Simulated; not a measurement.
**LaI: stress in a strained cell**

LaI is deformed so: zz strain of -1 %. What stress and forces result, by LAPW, PAW and all-electron datasets made for the crystal?

Method: DFT PBEsol, scalar-relativistic.

### Step 1. Starting point

Symmetry: P6_3/mmc, No. 194, hexagonal system. Conventional cell: a = 3.929 Å, b = 3.929 Å, c = 9.712 Å, α = 90.00°, β = 90.00°, γ = 120.00°. La (site symmetry -3m) is surrounded by 6 I at 3.32 Å. I (site symmetry -6m2) has 6 La at 3.32 Å in its first shell of neighbours.

As a file:

```cif
data_structure
_symmetry_space_group_name_H-M 'P6_3/mmc'
_symmetry_Int_Tables_number 194
_cell_length_a 3.9292
_cell_length_b 3.9292
_cell_length_c 9.7120
_cell_angle_alpha 90.000
_cell_angle_beta 90.000
_cell_angle_gamma 120.000
_cell_volume 129.85
loop_
_atom_site_label
_atom_site_type_symbol
_atom_site_symmetry_multiplicity
_atom_site_Wyckoff_symbol
_atom_site_fract_x
_atom_site_fract_y
_atom_site_fract_z
_atom_site_occupancy
La1 La 2 a 0.00000 0.00000 0.00000 1
I1 I 2 c 0.33333 0.66667 0.25000 1
```

The file gives the conventional cell by its symmetry; the runs use the cell typed in the input.

Atoms are numbered in the order of the input: La1, La2, I3, I4.

### Step 2. After the deformation

Space group P6_3/mmc before, P6_3/mmc after.

### Step 3. Full-potential LAPW

Input file input.yaml:

```yaml
crystal:
  lattice:
    - [3.9292012919, 0.0, 0.0]
    - [-1.9646006459, 3.4027881353, 0.0]
    - [0.0, 0.0, 9.61488]
  atoms:
    - { symbol: La, position: [0.0, 0.0, 0.0] }
    - { symbol: La, position: [0.0, 0.0, 0.5] }
    - { symbol: I, position: [0.3333333333, 0.6666666667, 0.25] }
    - { symbol: I, position: [0.6666666667, 0.3333333333, 0.75] }
kpoints:
  mp_grid: { grid: [8, 8, 3] }
  band_path:
    path:
      - [0.0, 0.0, 0.0]
      - [0.5, 0.0, 0.0]
      - [0.3333333333, 0.3333333333, 0.0]
      - [0.0, 0.0, 0.0]
      - [0.0, 0.0, 0.5]
      - [0.5, 0.0, 0.5]
      - [0.3333333333, 0.3333333333, 0.5]
      - [0.0, 0.0, 0.5]
      - [0.5, 0.0, 0.5]
    npoints: 5
scf:
  occupations: { method: fermi_dirac, width: 0.02 }
hamiltonian:
  xc: pbesol
  pseudopotentials: { kind: all_electron, lapw: { basis_error: 0.001 } }
output:
  forces: true
  stress: true
  eigenvalues: true
```

The run is started by

```bash
$ dft run input.yaml --threads 1 --pin off --max-ram 4096MiB --backend cpu --events-out ev --progress --plain --runs-dir out
```

Log, cut to the lines that bear on the results:

```text
LAPW: plane waves up to 6.296 Å⁻¹, error target 1.0e-3 eV per atom; small_component_spin mean_spin; I in spheres of 1.647 Å, 25 of its electrons in bands, Dirac shells []; La in spheres of 1.658 Å, 29 of its electrons in bands, Dirac shells []
[...]
Pseudopotentials: kind: all_electron
Pseudopotential: La, LAPW, valence charge 29, Koelling and Harmon's equation, gaussian nucleus
Pseudopotential: I, LAPW, valence charge 25, Koelling and Harmon's equation, gaussian nucleus
Functional definition: PBEsol
[...]
Crystal: 4 atoms, lattice volume = 128.553 Å³
Basis set: ecut = 151.0412248522314 eV, 535 PW (Γ), exchange–correlation at level 2
Bands: 65, of which v1, the nominal top of the filled ones, is band 54 counted from 1 (53 counted from 0)
Symmetry: 24 space group operations
Space group: P63/mmc (ITA 194), of the structure as read, at distance tolerance 5.0e-5 Å
k-points: 20 of 192
[...]
SCF iter   1: F=—  HF=-849166.710593 eV  |F-HF|=—  |Δ(HF+E_count)|=         —  Δρ=1.60e-2  dr2=1.55e0  ethr=1.44e-3  ⟨swp⟩=2.0  Hψ=8097  notcnv=0
[...]
the basis was enlarged: its passes take 623.7 KiB over the memory plan, 1 of 1 planned eigensolver slots
[...]
SCF iter  10: F=-849166.021531 eV  HF=-849166.021531 eV  |F-HF|=8.50e-9  |Δ(HF+E_count)|=   2.83e-8  Δρ=4.23e-6  dr2=4.19e-8  ethr=3.53e-10  ⟨swp⟩=2.6  Hψ=4187  notcnv=0
[...]
NSCF: frozen V_eff on 41 k-points
SCF converged after 10 iterations
Free energy (F): -849166.021531 eV
[...]
E sigma→0 (E₀):  -849166.019682 eV
Entropy (-TS):   -0.003697 eV (-0.924 meV/atom)
Fermi energy:    15.072008 eV
[...]
--- Forces (eV/Å), atoms counted from 1 ---
  atom   1  La     0.00000000     0.00000000    -0.00000000
  atom   2  La    -0.00000000     0.00000000     0.00000000
  atom   3  I      0.00000000    -0.00000000     0.00000000
  atom   4  I     -0.00000000     0.00000000     0.00000000
[...]
--- Stress (GPa, compression-positive) ---
       -1.074749       0.000000       0.000000
        0.000000      -1.074749       0.000000
        0.000000       0.000000      -1.849957
  P = ⅓ Tr σ = -1.3332 GPa (-13.332 kbar)
--- Band table (eV; the first three rows and the last of 20) ---
[...]
```

Run time: 39 s. Hardware: 1 thread of Arm Neoverse V2, shared host; peak memory 0.39 GiB.

In short: pressure -1.33 GPa; no gap.

### Step 4. PAW on the default files

Input file input.yaml:

```yaml
crystal:
  lattice:
    - [3.9292012919, 0.0, 0.0]
    - [-1.9646006459, 3.4027881353, 0.0]
    - [0.0, 0.0, 9.61488]
  atoms:
    - { symbol: La, position: [0.0, 0.0, 0.0] }
    - { symbol: La, position: [0.0, 0.0, 0.5] }
    - { symbol: I, position: [0.3333333333, 0.6666666667, 0.25] }
    - { symbol: I, position: [0.6666666667, 0.3333333333, 0.75] }
kpoints:
  mp_grid: { grid: [8, 8, 3] }
scf:
  occupations: { method: fermi_dirac, width: 0.02 }
hamiltonian:
  xc: pbesol
  pseudopotentials: { kind: paw }
output:
  forces: true
  stress: true
  eigenvalues: true
  efg: { contact_densities: true }
```

The run is started by

```bash
$ dft run input.yaml --threads 1 --pin off --max-ram 4096MiB --backend cpu --events-out ev --progress --plain --runs-dir out
```

Log, cut to the lines that bear on the results:

```text
I, La: output.efg is read without spin–orbit coupling, which moves field gradients at and beside such atoms by some per cent and up to a factor of two; PAW files take it under magnetization.noncollinear and magnetization.spin_orbit
[...]
Pseudopotentials: kind: paw
Pseudopotential: La, paw, valence charge 11, recommended cutoff 420 eV (normal)
Pseudopotential: I, paw, valence charge 17, recommended cutoff 420 eV (normal)
[... 1 set-up line as earlier in the session ...]
[...]
Crystal: 4 atoms, lattice volume = 128.553 Å³
Basis set: ecut = 420 eV, 2553 PW (Γ), exchange–correlation on 54×54×144 points (8 copies of the dense FFT grid, shifted against one another)
Bands: 34, of which v1, the nominal top of the filled ones, is band 28 counted from 1 (27 counted from 0)
[... 2 set-up lines as earlier in the session ...]
k-points: 20 of 192
[...]
--- Stress (GPa, compression-positive) ---
       -1.095638       0.000000       0.000000
       -0.000000      -1.095638       0.000000
        0.000000       0.000000      -1.893147
  P = ⅓ Tr σ = -1.3615 GPa (-13.615 kbar)
--- PAW observables at the nuclei: V_zz in 10²¹ V/m², potentials from the cell's mean, atoms counted from 1 ---
  atom   1  La V_zz =    +0.184808   η = 0.0000   by run symmetry: allowed
            electrostatic potential = -9876.631742 V   contact ρ = 2244012.598332 e/Å³
  atom   2  La V_zz =    +0.184808   η = 0.0000   by run symmetry: allowed
            electrostatic potential = -9876.631742 V   contact ρ = 2244012.598332 e/Å³
  atom   3  I  V_zz =   +12.630595   η = 0.0000   by run symmetry: allowed
            electrostatic potential = -8892.143683 V   contact ρ = 1601670.980309 e/Å³
  atom   4  I  V_zz =   +12.630595   η = 0.0000   by run symmetry: allowed
            electrostatic potential = -8892.143683 V   contact ρ = 1601670.980309 e/Å³
--- Band table (eV; the first three rows and the last of 20) ---
[...]
```

Wall time 8.5 s (1 thread of Arm Neoverse V2, shared host); peak memory 0.48 GiB.

This run gives: pressure -1.36 GPa; no gap; Vzz La1 0.18 (η = 0.00), I3 12.63 (η = 0.00) (10²¹ V/m²).

### Step 5. All-electron PAW on datasets made for the crystal

Edit input.yaml of step 4 so:

```diff
@@ -16,3 +16,3 @@
   xc: pbesol
-  pseudopotentials: { kind: paw }
+  pseudopotentials: { kind: all_electron, datasets: crystal }
 output:
```

The run is started by

```bash
$ dft run input.yaml --threads 1 --pin off --max-ram 4096MiB --backend cpu --events-out ev --progress --plain --runs-dir out
```

Log, cut to the lines that bear on the results:

```text
[...]
band count auto-derived: 43 (N_el = 36.0; filled up to band 18; 22 by the electrons, moments and atoms)
I, La: output.efg is read without spin–orbit coupling, which moves field gradients at and beside such atoms by some per cent and up to a factor of two; PAW files take it under magnetization.noncollinear and magnetization.spin_orbit
[...]
[... 1 set-up line as earlier in the session ...]
Pseudopotential: La, paw, valence charge 11, recommended cutoff 260 eV (normal), Koelling and Harmon's equation, gaussian nucleus
Pseudopotential: I, paw, valence charge 17, recommended cutoff 260 eV (normal), Koelling and Harmon's equation, gaussian nucleus
[... 1 set-up line as earlier in the session ...]
[...]
Crystal: 4 atoms, lattice volume = 128.553 Å³
Basis set: ecut = 260 eV, 1213 PW (Γ), exchange–correlation on 48×48×108 points (8 copies of the dense FFT grid, shifted against one another)
[...]
       -1.076718       0.000000       0.000000
        0.000000      -1.076718       0.000000
        0.000000       0.000000      -1.852066
  P = ⅓ Tr σ = -1.3352 GPa (-13.352 kbar)
  It holds what live shells' own plane waves past their cutoff add
--- PAW observables at the nuclei: V_zz in 10²¹ V/m², potentials from the cell's mean, atoms counted from 1 ---
  atom   1  La V_zz =    +0.253641   η = 0.0000   by run symmetry: allowed
            electrostatic potential = -9874.494912 V   contact ρ = 2243561.183134 e/Å³
  atom   2  La V_zz =    +0.253641   η = 0.0000   by run symmetry: allowed
            electrostatic potential = -9874.494912 V   contact ρ = 2243561.183134 e/Å³
  atom   3  I  V_zz =   +12.675480   η = 0.0000   by run symmetry: allowed
            electrostatic potential = -8890.124187 V   contact ρ = 1601465.100662 e/Å³
  atom   4  I  V_zz =   +12.675480   η = 0.0000   by run symmetry: allowed
            electrostatic potential = -8890.124187 V   contact ρ = 1601465.100662 e/Å³
--- Band table (eV; the first three rows and the last of 20) ---
[...]
```

Run time: 17 s. Hardware: 1 thread of Arm Neoverse V2, shared host; peak memory 0.76 GiB.

This run gives: pressure -1.34 GPa; no gap; Vzz La1 0.25 (η = 0.00), I3 12.68 (η = 0.00) (10²¹ V/m²).

### Step 6. Side by side

Stress (GPa, compression positive):

| method | xx | yy | zz | yz | xz | xy |
| --- | --- | --- | --- | --- | --- | --- |
| LAPW | -1.07 | -1.07 | -1.85 | 0.00 | 0.00 | 0.00 |
| PAW | -1.10 | -1.10 | -1.89 | 0.00 | 0.00 | 0.00 |
| crystal datasets | -1.08 | -1.08 | -1.85 | 0.00 | 0.00 | 0.00 |

| method | pressure (GPa) | Vzz La1 (10²¹ V/m²) | Vzz I3 (10²¹ V/m²) | SCF cycles, by the record's count |
| --- | --- | --- | --- | --- |
| LAPW | -1.33 | – | – | 10 |
| PAW | -1.36 | 0.18 | 12.63 | 7 |
| crystal datasets | -1.34 | 0.25 | 12.68 | 8 |

### Step 7. Summary of results

| quantity | value |
| --- | --- |
| pressure | LAPW -1.33, PAW -1.36, crystal datasets -1.34 GPa |
| largest shear or deviatoric stress (LAPW) | 0.52 GPa |

The largest part of the stress beyond the pressure is 0.52 GPa in size, in the zz component; the atoms are carried along and not relaxed. No run of the undeformed cell stands beside it, so pressure and stress hold what the given cell had before the change, as far as its symmetry allows. PAW: stress within 0.05 GPa of LAPW. Crystal datasets: stress within 0.01 GPa of LAPW. Spin-orbit coupling is left out, though the cell holds La; in elements this heavy it can shift bands and gaps by tenths of an eV.
